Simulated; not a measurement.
LuPt3:

```xyz
4
Lattice="4.0270 0.0000 0.0000 0.0000 4.0270 0.0000 0.0000 0.0000 4.0270" Properties=species:S:1:pos:R:3 pbc="T T T"
Pt    2.0135    2.0135    0.0000
Pt    2.0135    0.0000    2.0135
Pt    0.0000    2.0135    2.0135
Lu    0.0000    0.0000    0.0000
```

```yaml
Program: an electronic-structure code
Task: single point
Functional: PBE
Potentials_or_basis: built-in PAW
Cutoff: "420 eV (not typed: the program's choice for these potentials)"
k_mesh: 7 × 7 × 7
Occupations: fermi-dirac, width 0.05 eV
Spin: no spin polarisation
```

On this cell: pressure 8.5 GPa; largest force zero by symmetry; band gap on the k mesh none (metal or under the smearing width).

The same run follows on a disturbed copy (atoms moved at random, drawn with an rms of 0.05 Å):

```xyz
4
Lattice="4.0270 0.0000 0.0000 0.0000 4.0270 0.0000 0.0000 0.0000 4.0270" Properties=species:S:1:pos:R:3 pbc="T T T"
Pt    2.0038    2.0188   -0.0137
Pt    2.0241   -0.0669    2.0602
Pt   -0.0056    2.0301    1.9735
Lu    0.0796    0.0339    0.0189
```

Question: What changes?

Answer: The energy (extrapolated to zero smearing) moves by +24.5 meV/atom; pressure 9.4 GPa; largest force 1.041 eV/Å; band gap on the k mesh none (metal or under the smearing width).

Forces in eV/Å, atoms in the order of the input:
```
Pt   0.531 -0.237  0.195
Pt   0.290  0.850 -0.526
Pt   0.058 -0.363  0.496
Lu  -0.879 -0.250 -0.165
```

Stress tensor (GPa, compression positive):
```
 9.32  0.02 -0.28
 0.02  9.75 -0.23
-0.28 -0.23  9.27
```

Cost: of two timed runs behind this (PBE single point; inputs of 4 atoms), the shorter took 2.2 s of wall time and the longer 26 s, on 2 threads of Intel Xeon at 2.7 GHz. Launch command: `dft run input.yaml --threads 2 --pin off --max-ram 5120MiB --backend cpu --events-out ev --progress --plain --runs-dir out`. The hosts were shared, and the program was a development build.
